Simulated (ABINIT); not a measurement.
# TePb (Pm-3m) in ABINIT: a series of runs, part 2 of 2

ABINIT 10.8.3 (patched build).

**4. Band structure, RPBE, spin-orbit coupling, no magnetisation**

Contents of run.abi:

```
# Datasets: ground state, then fixed potential
ndtset 2

# Pseudopotentials
pp_dirpath "./"
pseudos "Pb.GGA_PBE-JTH.xml, Te.GGA_PBE-JTH.xml"

# Structure
acell 3*1.0
rprim
     7.5632263022     0.0000000000     0.0000000000
     0.0000000000     7.5632263022     0.0000000000
     0.0000000000     0.0000000000     7.5632263022
ntypat 2
znucl 82 52
natom 2
typat 1 2
xred
     0.0000000000     0.0000000000     0.0000000000
     0.5000000000     0.5000000000     0.5000000000

# Plane-wave basis
ecut 22.0
pawecutdg 44.0

# Exchange and correlation
ixc 15

# Bands and occupations
occopt 3
tsmear 0.00183747

# Spin
nspinor 2
nspden 1
pawspnorb 1

# SCF cycle
nstep 100

# Output
iomode 3
prtwf 0
prteig 0
prtebands 0
prtden1 1
prtvha1 1
prtvclmb1 1
prtpot1 1

# Dataset 1
kptopt1 4
ngkpt1 7 7 7
nshiftk1 1
shiftk1 0.0 0.0 0.0
nband1 28
tolvrs1 1.0e-9

# Dataset 2: bands along G-X-M-G-R-X
iscf2 -2
getden2 1
nband2 40
nbdbuf2 8
tolwfr2 1.0e-11
kptopt2 -5
ndivsm2 5
prteig2 1
prtvol2 -3
kptbounds2
     0.0000000000     0.0000000000     0.0000000000
     0.0000000000     0.5000000000     0.0000000000
     0.5000000000     0.5000000000     0.0000000000
     0.0000000000     0.0000000000     0.0000000000
     0.5000000000     0.5000000000     0.5000000000
     0.0000000000     0.5000000000     0.0000000000
```

Potentials or basis: JTH PAW PBE v2.0.

On the command line:

```console
$ abinit run.abi > log 2>&1
```

run.abo:

```text
.Version 10.8.3 of ABINIT
 DATASET    1 : space group P4 3 2 (#207); Bravais cP (primitive cubic)
================================================================================
 Values of the parameters that define the memory need for DATASET  1.
     intxc =       0    ionmov =       0      iscf =      17    lmnmax =      18
     lnmax =       6     mgfft =      32  mpssoang =       3    mqgrid =    3001
     natom =       2  nloc_mem =       2    nspden =       1   nspinor =       2
    nsppol =       1      nsym =      24    n1xccc =       1    ntypat =       2
    occopt =       3   xclevel =       2
       mpw =        2164          nfft =       32768          nkpt =          21
 PAW method is used; the additional fine FFT grid is defined by:
   mgfftf=        48    nfftf =    110592
================================================================================
[... 1024 lines left out ...]
  -0.59907   -0.59907   -0.41367   -0.41367   -0.34171   -0.34171   -0.05197   -0.05197
  -0.02479   -0.02479   -0.01700   -0.01700   -0.01089   -0.01089    0.05871    0.05871
   0.09416    0.09416    0.18394    0.18394    0.24731    0.24731    0.41224    0.41224
   0.42677    0.42677    0.43906    0.43907    0.45129    0.45135    0.45188    0.45312

== END DATASET(S) ==============================================================
================================================================================

 -outvars: echo values of variables after computation  --------
            acell      1.0000000000E+00  1.0000000000E+00  1.0000000000E+00 Bohr
           etotal1    -6.9465247619E+01
            fcart1    -0.0000000000E+00 -0.0000000000E+00 -0.0000000000E+00
                      -0.0000000000E+00 -0.0000000000E+00 -0.0000000000E+00
            rprim      7.5632263022E+00  0.0000000000E+00  0.0000000000E+00
                       0.0000000000E+00  7.5632263022E+00  0.0000000000E+00
                       0.0000000000E+00  0.0000000000E+00  7.5632263022E+00
           strten1    -4.4327239460E-05 -4.4327239460E-05 -4.4327239460E-05
                       0.0000000000E+00  0.0000000000E+00  0.0000000000E+00
           xangst      0.0000000000E+00  0.0000000000E+00  0.0000000000E+00
                       2.0011434987E+00  2.0011434987E+00  2.0011434987E+00
             xred      0.0000000000E+00  0.0000000000E+00  0.0000000000E+00
                       5.0000000000E-01  5.0000000000E-01  5.0000000000E-01
 Calculation completed.
```

Hardware: 1 thread of Arm Neoverse V1, shared host.

What came out:

```
Free energy                                           : -1890.2457 eV
Pressure                                              : 1.3 GPa
Band gap on the k mesh                                : none (metal or under the smearing width)
Valence electrons inside the program's atomic spheres : Pb 11.32; Te 3.09
```

Levels at the corners of the path, in eV from the Fermi level:
| point | band 18 | band 19 | band 20 | band 21 | band 22 | band 23 |
| --- | --- | --- | --- | --- | --- | --- |
| Γ | -1.18 | -1.18 | -1.18 | 3.69 | 3.69 | 4.17 |
| X | -0.20 | 0.01 | 0.01 | 0.18 | 0.18 | 2.07 |
| M | -4.32 | 0.21 | 0.21 | 2.78 | 2.78 | 4.12 |
| Γ | -1.18 | -1.18 | -1.18 | 3.69 | 3.69 | 4.17 |
| R | -2.23 | -2.23 | -2.23 | -1.77 | -1.77 | -0.52 |
| X | -0.20 | 0.01 | 0.01 | 0.18 | 0.18 | 2.07 |

Caveat: the PAW data sets were made with another functional, which shifts forces and pressure a little.

**5. Equation of state, HCTH407**

Contents of run.abi:

```
# Datasets: one volume each
ndtset 7
getwfk -1
scalecart1 3*0.9795861087
scalecart2 3*0.9864848297
scalecart3 3*0.9932883884
scalecart4 3*1.0000000000
scalecart5 3*1.0066227096
scalecart6 3*1.0131594038
scalecart7 3*1.0196128224

# Pseudopotentials
pp_dirpath "./"
pseudos "Pb.GGA_PBE-JTH.xml, Te.GGA_PBE-JTH.xml"

# Structure
acell 3*1.0
rprim
     7.5632263022     0.0000000000     0.0000000000
     0.0000000000     7.5632263022     0.0000000000
     0.0000000000     0.0000000000     7.5632263022
ntypat 2
znucl 82 52
natom 2
typat 1 2
xred
     0.0000000000     0.0000000000     0.0000000000
     0.5000000000     0.5000000000     0.5000000000

# Plane-wave basis
ecut 22.0
pawecutdg 44.0

# k points
kptopt 1
ngkpt 7 7 7
nshiftk 1
shiftk 0.0 0.0 0.0

# Exchange and correlation
ixc 27

# Bands and occupations
nband 14
occopt 3
tsmear 0.05 eV

# SCF cycle
nstep 100
tolvrs 1.0e-9

# Output
iomode 3
prtwf 1
prtden 0
prteig 0
prtebands 0
enunit 1
```

On the command line:

```console
$ abinit run.abi > log 2>&1
```

Hardware: 1 thread of Arm Neoverse V1, shared host.

The run converged. Its results:

* Equilibrium volume: 34.36 Å³/atom (rough: see the caveat)
* Bulk modulus: 32 GPa (rough)

Energy against volume, from the lowest point:
```
volume (Å³/atom)  energy (meV/atom)
          30.132              63.36
          30.773              43.94
          31.414              28.49
          32.055              16.71
          32.696               8.22
          33.337               2.74
          33.978               0.00
```

Caveat: pressures at fixed basis lie under the slope of the energies; the minimum lies near or beyond the end of the volumes run; the PAW data sets were made with another functional, which shifts forces and pressure a little. The run has no spin-orbit coupling, so splittings on Pb, Te are missing.

**6. Equation of state, LDA**

Contents of run.abi:

```
# Datasets: one volume each
ndtset 7
getwfk -1
scalecart1 3*0.9795861087
scalecart2 3*0.9864848297
scalecart3 3*0.9932883884
scalecart4 3*1.0000000000
scalecart5 3*1.0066227096
scalecart6 3*1.0131594038
scalecart7 3*1.0196128224

# Pseudopotentials
pp_dirpath "./"
pseudos "Pb.LDA_PW-JTH_sp.xml, Te.LDA_PW-JTH.xml"

# Structure
acell 7.5632263022 7.5632263022 7.5632263022
rprim
     1.0000000000     0.0000000000     0.0000000000
     0.0000000000     1.0000000000     0.0000000000
     0.0000000000     0.0000000000     1.0000000000
ntypat 2
znucl 82 52
natom 2
typat 1 2
xred
     0.0000000000     0.0000000000     0.0000000000
     0.5000000000     0.5000000000     0.5000000000

# Plane-wave basis
ecut 15.0
pawecutdg 30.0

# k points
kptopt 1
ngkpt 7 7 7
nshiftk 1
shiftk 0.0 0.0 0.0

# Exchange and correlation
ixc 7

# Bands and occupations
nband 9
occopt 3
tsmear 0.00183747

# SCF cycle
nstep 100
tolvrs 1.0e-9

# Output
iomode 3
prtwf 1
prtden 0
prteig 0
prtebands 0
enunit 1
```

Potentials or basis: JTH PAW LDA v2.0 sp.

On the command line:

```console
$ abinit run.abi > log 2>&1
```

run.abo:

```text
.Version 10.8.3 of ABINIT
 DATASET    1 : space group Pm -3 m (#221); Bravais cP (primitive cubic)
================================================================================
 Values of the parameters that define the memory need for DATASET  1.
     intxc =       0    ionmov =       0      iscf =      17    lmnmax =      13
     lnmax =       5     mgfft =      27  mpssoang =       3    mqgrid =    3001
     natom =       2  nloc_mem =       2    nspden =       1   nspinor =       1
    nsppol =       1      nsym =      48    n1xccc =       1    ntypat =       2
    occopt =       3   xclevel =       1
       mpw =        1145          nfft =       19683          nkpt =          20
 PAW method is used; the additional fine FFT grid is defined by:
   mgfftf=        40    nfftf =     64000
================================================================================
================================================================================
[... 71 lines left out ...]
 DATASET    7 : space group Pm -3 m (#221); Bravais cP (primitive cubic)
================================================================================
[... 1451 lines left out ...]
            fcart5    -0.0000000000E+00 -0.0000000000E+00 -0.0000000000E+00
                      -0.0000000000E+00 -0.0000000000E+00 -0.0000000000E+00
[... 38 lines left out ...]
                       0.0000000000E+00  0.0000000000E+00  0.0000000000E+00
           xangst1     0.0000000000E+00  0.0000000000E+00  0.0000000000E+00
                       1.9602923728E+00  1.9602923728E+00  1.9602923728E+00
           xangst2     0.0000000000E+00  0.0000000000E+00  0.0000000000E+00
                       1.9740977035E+00  1.9740977035E+00  1.9740977035E+00
           xangst3     0.0000000000E+00  0.0000000000E+00  0.0000000000E+00
                       1.9877126007E+00  1.9877126007E+00  1.9877126007E+00
           xangst4     0.0000000000E+00  0.0000000000E+00  0.0000000000E+00
                       2.0011434987E+00  2.0011434987E+00  2.0011434987E+00
           xangst5     0.0000000000E+00  0.0000000000E+00  0.0000000000E+00
                       2.0143964909E+00  2.0143964909E+00  2.0143964909E+00
           xangst6     0.0000000000E+00  0.0000000000E+00  0.0000000000E+00
                       2.0274773540E+00  2.0274773540E+00  2.0274773540E+00
           xangst7     0.0000000000E+00  0.0000000000E+00  0.0000000000E+00
                       2.0403915707E+00  2.0403915707E+00  2.0403915707E+00
             xred      0.0000000000E+00  0.0000000000E+00  0.0000000000E+00
                       5.0000000000E-01  5.0000000000E-01  5.0000000000E-01
 Calculation completed.
```

What came out:

```yaml
Equilibrium_volume: "29.15 Å³/atom (rough: see the caveat)"
Bulk_modulus: 51 GPa (rough)
```

Energy against volume, from the lowest point:
| volume (Å³/atom) | energy (meV/atom) |
| --- | --- |
| 30.132 | 0.00 |
| 30.773 | 8.17 |
| 31.414 | 19.73 |
| 32.055 | 34.31 |
| 32.696 | 51.58 |
| 33.337 | 71.28 |
| 33.978 | 93.11 |

Caveat: pressures at fixed basis lie under the slope of the energies; the minimum lies near or beyond the end of the volumes run; this set keeps more shells in the core, which shifts pressures and gaps.

**7. Overview**

```csv
task,level,potentials or basis,spin,cutoff (eV),fine-grid cutoff,gap on the mesh (eV),pressure (GPa)
band structure,BP86,JTH PAW PBE v2.0,off,599,1197.3 eV,none,0.5
band structure,PBEsol,JTH PAW PBE v2.0 sp,off,408,816.342 eV,none,-2.7
band structure,RPBE,JTH PAW PBE v2.0,"SOC, no magnetisation",599,1197.3 eV,none,1.3
equation of state,HCTH407,JTH PAW PBE v2.0,off,599,1197.3 eV,-,-
equation of state,LDA,JTH PAW LDA v2.0 sp,off,408,816.342 eV,-,-
```

Alike in all rows: cell as given; k mesh 7 × 7 × 7; smearing fermi-dirac 0.05 eV.

Caveats: the PAW data sets were made with another functional, which shifts forces and pressure a little (some runs); spin-orbit coupling is left out, which moves the levels of the heavy elements (some runs); this set keeps more shells in the core, which shifts pressures and gaps (some runs); pressures at fixed basis lie under the slope of the energies (some runs); the minimum lies near or beyond the end of the volumes run (some runs).

Absolute energies hang on the potentials; compare differences alone.
